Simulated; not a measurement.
**Mn2B: the effect of starting spin order**

Crystal: Mn2B.

```
Mn B
1.0
    -2.57400    2.57400    2.10400
     2.57400   -2.57400    2.10400
     2.57400    2.57400   -2.10400
Mn B
4 2
Cartesian
  0.8391 1.7349 2.1040
  1.7349 -0.8391 2.1040
  1.7349 0.8391 0.0000
  0.8391 3.4131 0.0000
  0.0000 0.0000 3.1560
  0.0000 0.0000 1.0520
```

Alike in all runs:

```yaml
Program: an electronic-structure code
Task: single point
Functional: PBEsol
Potentials_or_basis: built-in PAW
Cutoff: "420 eV (not typed: the program's choice for these potentials)"
k_mesh: 8 × 8 × 8
Occupations: fermi-dirac, width 0.05 eV
```

```csv
starting spin order,spin,starting moments,energy over the lowest run (meV/atom),pressure (GPa),largest force (eV/Å),final net moment (μB),final largest site moment (μB)
spin off,no spin polarisation,-,?,?,?,?,?
fm,"collinear spin, ferromagnetic start","[4.0, 4.0, 4.0, 4.0, 0.0, 0.0] μB",0.0,-20.3,0.28,0.00,1.44
afm,"collinear spin, antiferromagnetic start","[4.0, -4.0, 4.0, -4.0, 0.0, 0.0] μB",0.0,-20.3,0.28,0.07,1.47
```

**Question.** What does the run with starting spin order spin off give?

**Answer.** Energy over the lowest run 16.4 meV/atom; pressure -25.1 GPa; largest force 0.26 eV/Å; final net moment 0.00 μB; final largest site moment 0.00 μB.

Caveats: the PAW data sets come from PBE, with cores solved anew for the run's functional, which leaves a small shift of forces and pressure; the starting moments weren't kept (some runs).

Run times: 3 timed runs behind this (PBEsol single point; inputs of 6 atoms) took 6 s to 13 min of wall time each, on 2 threads of Arm Neoverse V1. Launch command: `dft run input.yaml --threads 2 --pin off --max-ram 5632MiB --backend cpu --events-out ev --progress --plain --runs-dir out`. The hosts were shared with other jobs. The program was a development build.
